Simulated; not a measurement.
## Ge₂Sb₂Te₅: a faulty run and its cure

Intended: Ge₂Sb₂Te₅, PBE, plane waves and PAW. The input:

```yaml
crystal:
  lattice:
    - [6.839136, -3.066006, 0.0]
    - [6.839136, 3.066006, 0.0]
    - [-6.830977, 0.0, 6.847609]
  atoms:
    - { symbol: Ge, position: [0.497343, 0.497343, 0.011044] }
    - { symbol: Ge, position: [0.284287, 0.284287, 0.18783] }
    - { symbol: Sb, position: [0.11187, 0.11187, 0.417352] }
    - { symbol: Sb, position: [0.901708, 0.901708, 0.587873] }
    - { symbol: Te, position: [0.399959, 0.399959, 0.597118] }
    - { symbol: Te, position: [0.206519, 0.206519, 0.809803] }
    - { symbol: Te, position: [0.008324, 0.008324, 0.006435] }
    - { symbol: Te, position: [0.795288, 0.795288, 0.196112] }
    - { symbol: Te, position: [0.594702, 0.594702, 0.386433] }
basis:
  ecutwfc: 130
kpoints:
  mp_grid: { grid: [8, 8, 6] }
hamiltonian:
  xc: pbe
scf:
  occupations: { method: gaussian, width: 0.01 }
  max_iter: 65
output:
  forces: true
  stress: true
  eigenvalues: true
```

Command:

```bash
dft run input.yaml --threads 2 --pin off --max-ram 5120MiB --backend cpu --events-out ev --progress --plain --runs-dir out
```

Output, shortened (HF is the Harris–Foulkes energy, dr2 the density residual in eV):

```text
Warning: basis.ecutwfc = 130 eV is below the records' recommended 420 eV, and the density's cutoff is lower with it unless basis.ecutrho_ratio is high enough to keep the records' density cutoff: compare with a run at a higher cutoff
Pseudopotential: Ge, paw, valence charge 14, recommended cutoff 420 eV (normal)
Pseudopotential: Sb, paw, valence charge 15, recommended cutoff 420 eV (normal)
Pseudopotential: Te, paw, valence charge 16, recommended cutoff 420 eV (normal)
Crystal: 9 atoms, lattice volume = 287.173 Å³
Basis set: ecut = 130 eV, 965 PW (Γ), exchange–correlation on 60×60×72 points (8 copies of the dense FFT grid, shifted against one another)
Bands: 83, of which v1, the nominal top of the filled ones, is band 69 counted from 1 (68 counted from 0)
Symmetry: 2 space group operations
Space group: Cm (ITA 8), of the structure as read, at distance tolerance 6.6e-5 Å
k-points: 114 of 384 (time reversal used)
Initial density: superposition of atomic densities, corrected by the library's trained network
SCF iter   1: HF=-55667.245368 eV  Δρ=4.19e-1  dr2=2.84e2
SCF iter   2: HF=-55448.947447 eV  Δρ=1.89e-1  dr2=4.97e1
SCF iter   3: HF=-55410.323033 eV  Δρ=1.51e-2  dr2=1.03e0
automatic band count: iteration 3 solves 80 bands in place of 83: the levels show a gap, and the empty bands left out lie too high to hold charge; the band table lists the bands solved (type scf.n_extra_bands for more)
SCF iter   4: HF=-55409.996608 eV  Δρ=7.68e-3  dr2=5.63e-1
automatic band count: iteration 4 solves 83 bands in place of 80: the levels no longer show a gap clear of their residuals, so the SCF keeps every band
   ...
SCF iter  10: HF=-55409.875826 eV  Δρ=2.97e-5  dr2=5.89e-6
SCF iter  11: HF=-55409.875825 eV  Δρ=8.48e-6  dr2=4.18e-7
SCF iter  12: F=-55409.875825 eV  HF=-55409.875825 eV  Δρ=2.64e-6  dr2=3.92e-8
SCF 1 converged in 12 iterations: F = -55409.875825 eV  dr2 = 3.92e-8
SCF converged after 12 iterations
Free energy (F): -55409.875825 eV
E sigma→0 (E₀):  -55409.875664 eV
Entropy (-TS):   -0.000322 eV (-0.036 meV/atom)
Fermi energy:    6.652949 eV
--- Forces (eV/Å), atoms counted from 1 ---
  atom   1  Ge    -0.11376004     0.00000000     0.13425128
  atom   2  Ge    -0.64076393     0.00000000     0.37480593
  atom   3  Sb     1.46177401     0.00000000     3.59315610
  atom   4  Sb     3.77709444     0.00000000    -2.08824090
  atom   5  Te    -0.49689432     0.00000000    -3.79394400
  atom   6  Te    -0.48752749     0.00000000     0.90842738
  atom   7  Te    -0.56582247     0.00000000     1.32494614
  atom   8  Te    -3.85559396     0.00000000     0.09904375
  atom   9  Te     0.92129490     0.00000000    -0.55234428
--- Stress (GPa, compression-positive) ---
       -7.528309       0.000000       0.552378
        0.000000     -22.081988       0.000000
        0.552378       0.000000     -11.337817
  P = ⅓ Tr σ = -13.6494 GPa (-136.494 kbar)
```

Task: The run converged, but its numbers aren't those of the intended crystal and state. Why?

Result: The fault is a cutoff far under the potentials' need. The plane waves can't represent the pseudo-wavefunctions. The cure is the recommended cutoff.

The change to the input (which also takes the iteration limit of the reference run):

```diff
 basis:
-  ecutwfc: 130
+  ecutwfc: 420
 scf:
-  max_iter: 65
```

The mended run converges, with a gap on the mesh of 0.05 eV, a largest force of 0.153 eV/Å. The faulty run's energy lay 117 eV per atom higher.

The mended run took 5.1 min on 2 threads of Intel(R) Xeon(R) Processor @ 2.50GHz (Skylake/Cascade Lake), with other jobs on the host, peak memory 1.9 GiB.